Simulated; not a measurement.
A crystal relaxed with r2SCAN has space group I-42d (No. 122) and a = 5.720 Å, c = 10.201 Å.

```tsv
atom	site	x	y	z
Mg	4b	0.5000	0.5000	0.0000
Si	4a	0.0000	0.0000	0.0000
Xx	8d	0.2073	0.2500	0.1250
```

The r2SCAN gap is direct at Γ: 1.62 eV. With HSE06 the gap is 2.00 eV and direct, at Γ. Meshes: r2SCAN 6×6×6, HSE06 4×4×4. r2SCAN's ε∞ is 7.6 along x and y, 7.9 along z.

Question: Which element is Xx?
A. N
B. As
C. Bi
D. P

Answer: D. Xx is P: an 8-atom cell of MgSiP2 started from a crystallographic database. Mg has 4 P at 2.54 Å; Si has 4 P at 2.25 Å; P has 2 Si at 2.25 Å and 2 Mg at 2.54 Å.

No spin polarisation and no zero-point or thermal motion.

The meshes of the hybrids are coarse, so their gaps aren't converged to the digits shown.

Timing: 7 timed runs behind this (inputs of 8 atoms) took 15 s to 5.6 min of wall time each (median 39 s), on 2 threads of AMD EPYC 7R13 (Zen 3), plus one NVIDIA H100 GPU for 2 of the runs. The hosts were shared, and the program was a development build.
